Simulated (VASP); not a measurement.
Set up this calculation in VASP 6.6.1, as the native input.

```yaml
Task: electron localisation function
Functional: LDA
Potentials_or_basis: VASP PAW LDA potentials, release 64 (Ta_pv, C)
Cutoff: 520 eV
k_mesh: 10 × 10 × 10
Occupations: gaussian, width 0.02 eV
Spin: no spin polarisation
Further_INCAR_settings: ALGO = Normal; EDIFF = 1e-06
```

The structure of TaC lies in POSCAR:

```
TaC
1.0
    0.0000000000      2.2230000000      2.2230000000
    2.2230000000      0.0000000000      2.2230000000
    2.2230000000      2.2230000000      0.0000000000
Ta C
1 1
Direct
    0.0000000000      0.0000000000      0.0000000000
    0.5000000000      0.5000000000      0.5000000000
```

One way to write it, as run:

INCAR

```
SYSTEM = TaC
  PREC = Accurate
  ENCUT = 520
  EDIFF = 1E-6
  ISMEAR = 0
  SIGMA = 0.02
  LREAL = .False.
  LASPH = .True.
  NELM = 60
  ALGO = Normal
  ISIF = 2
  LWAVE = .False.
  LCHARG = .True.
  GGA = CA
  LELF = .True.
```

KPOINTS

```
Automatic mesh
0
Gamma
  10 10 10
  0 0 0
```

Potentials or basis: VASP PAW LDA potentials, release 64 (Ta_pv, C).

Run with:

```console
$ cat potpaw_LDA.64/Ta_pv/POTCAR potpaw_LDA.64/C/POTCAR > POTCAR
$ mpirun -np 1 vasp_std > vasp.out
```

It gave:

| Item | Value |
| --- | --- |
| Pressure | -5.9 GPa |
| Band gap on the k mesh | none (metal or under the smearing width) |

Wall time 12 s on 1 thread of AMD EPYC 7R43 64-Core Processor (Zen 3) (shared host), peak memory 0.1 GiB.
